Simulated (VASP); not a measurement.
Here is a VASP 6.6.1 calculation.

The input INCAR:

```
SYSTEM = Al15AuO24
PREC     = Accurate       ! precision mode
ENCUT    = 520            ! plane-wave cutoff, eV
EDIFF    = 1E-8           ! SCF threshold, eV
ISMEAR   = -1             ! smearing method
SIGMA    = 0.01           ! smearing width, eV
LREAL    = Auto         
LASPH    = .TRUE.         ! aspherical terms in the spheres
NELM     = 60             ! most SCF steps
ALGO     = Fast           ! electronic algorithm
ISIF     = 2              ! what is computed and relaxed
LWAVE    = .FALSE.        ! write WAVECAR
LCHARG   = .FALSE.        ! write CHGCAR
GGA      = PE             ! functional
LEFG     = .TRUE.       
NBANDS   = 126            ! bands
```

The input KPOINTS:

```
Automatic mesh
0
G
  3 3 3
  0 0 0
```

File POSCAR:

```
Al15AuO24
1.0
   -4.7605000000     -2.7484759565      4.3318666667
    4.7605000000     -2.7484759565      4.3318666667
    0.0000000000      5.4969519129      4.3318666667
Au Al O
1 15 24
Direct
    0.3521600000      0.3521600000      0.3521600000
    0.8521600000      0.8521600000      0.3521600000
    0.8521600000      0.3521600000      0.8521600000
    0.3521600000      0.8521600000      0.8521600000
    0.1478400000      0.1478400000      0.1478400000
    0.6478400000      0.6478400000      0.1478400000
    0.6478400000      0.1478400000      0.6478400000
    0.1478400000      0.6478400000      0.6478400000
    0.6478400000      0.6478400000      0.6478400000
    0.1478400000      0.1478400000      0.6478400000
    0.1478400000      0.6478400000      0.1478400000
    0.6478400000      0.1478400000      0.1478400000
    0.8521600000      0.8521600000      0.8521600000
    0.3521600000      0.3521600000      0.8521600000
    0.3521600000      0.8521600000      0.3521600000
    0.8521600000      0.3521600000      0.3521600000
    0.5966600000      0.4033400000      0.7500000000
    0.0966600000      0.9033400000      0.7500000000
    0.0966600000      0.4033400000      0.2500000000
    0.5966600000      0.9033400000      0.2500000000
    0.7500000000      0.5966600000      0.4033400000
    0.2500000000      0.0966600000      0.4033400000
    0.2500000000      0.5966600000      0.9033400000
    0.7500000000      0.0966600000      0.9033400000
    0.4033400000      0.7500000000      0.5966600000
    0.9033400000      0.2500000000      0.5966600000
    0.9033400000      0.7500000000      0.0966600000
    0.4033400000      0.2500000000      0.0966600000
    0.4033400000      0.5966600000      0.2500000000
    0.9033400000      0.0966600000      0.2500000000
    0.9033400000      0.5966600000      0.7500000000
    0.4033400000      0.0966600000      0.7500000000
    0.2500000000      0.4033400000      0.5966600000
    0.7500000000      0.9033400000      0.5966600000
    0.7500000000      0.4033400000      0.0966600000
    0.2500000000      0.9033400000      0.0966600000
    0.5966600000      0.2500000000      0.4033400000
    0.0966600000      0.7500000000      0.4033400000
    0.0966600000      0.2500000000      0.9033400000
    0.5966600000      0.7500000000      0.9033400000
```

Potentials or basis: VASP PAW PBE potentials, release 64 (Au, Al, O).

Run with:

```sh
$ cat potpaw_PBE.64/Au/POTCAR potpaw_PBE.64/Al/POTCAR potpaw_PBE.64/O/POTCAR > POTCAR
$ mpirun -np 1 vasp_std > vasp.out
```

Problem. What does it give for the largest force?

Solution. 8.158 eV/Å.

Problem. What does it give for the pressure?

Solution. 20.4 GPa.

Problem. Estimate the band gap on the k mesh.

Solution. None (metal or under the smearing width).

Electric field gradients, principal values (V/Å²):
| atom | Vxx | Vyy | Vzz |
| --- | --- | --- | --- |
| 1 Au | -42.324 | -42.324 | 84.647 |
| 2 Al | -3.139 | -3.266 | 6.405 |
| 3 Al | -3.139 | -3.266 | 6.405 |
| 4 Al | -3.139 | -3.266 | 6.405 |
| 5 Al | -3.673 | -3.673 | 7.347 |
| 6 Al | -2.775 | -3.866 | 6.641 |
| 7 Al | -2.775 | -3.866 | 6.641 |
| 8 Al | -2.775 | -3.866 | 6.641 |
| 9 Al | -3.113 | -3.113 | 6.226 |
| 10 Al | -2.825 | -3.624 | 6.450 |
| 11 Al | -2.825 | -3.624 | 6.450 |
| 12 Al | -2.825 | -3.624 | 6.450 |
| 13 Al | -3.135 | -3.135 | 6.269 |
| 14 Al | -2.165 | -4.539 | 6.704 |
| 15 Al | -2.165 | -4.539 | 6.704 |
| 16 Al | -2.165 | -4.539 | 6.704 |
| 17 O | 9.243 | 27.716 | -36.959 |
| 18 O | 9.414 | 28.348 | -37.763 |
| 19 O | 6.769 | 34.662 | -41.431 |
| 20 O | 10.457 | 27.718 | -38.176 |
| 21 O | 9.243 | 27.716 | -36.959 |
| 22 O | 6.769 | 34.662 | -41.431 |
| 23 O | 10.457 | 27.718 | -38.176 |
| 24 O | 9.414 | 28.348 | -37.763 |
| 25 O | 9.243 | 27.716 | -36.959 |
| 26 O | 10.457 | 27.718 | -38.176 |
| 27 O | 9.414 | 28.348 | -37.763 |
| 28 O | 6.769 | 34.662 | -41.431 |
| 29 O | -4.300 | -54.683 | 58.983 |
| 30 O | 9.944 | 28.025 | -37.969 |
| 31 O | 9.026 | 28.398 | -37.424 |
| 32 O | 8.610 | 27.544 | -36.154 |
| 33 O | -4.300 | -54.683 | 58.983 |
| 34 O | 9.026 | 28.398 | -37.424 |
| 35 O | 8.610 | 27.544 | -36.154 |
| 36 O | 9.944 | 28.025 | -37.969 |
| 37 O | -4.300 | -54.683 | 58.983 |
| 38 O | 8.610 | 27.544 | -36.154 |
| 39 O | 9.944 | 28.025 | -37.969 |
| 40 O | 9.026 | 28.398 | -37.424 |

Caveat: so large a pressure means that the cell lies far from this level's equilibrium, or that cutoff or potentials fall short. The run has no spin-orbit coupling, so splittings on Au are missing.

Time and hardware: the VASP run behind this (40 atoms in its input) took 13 min (wall time) on one MPI rank of Intel Xeon Platinum 8488C (Sapphire Rapids). The host was shared, so the time is rough.
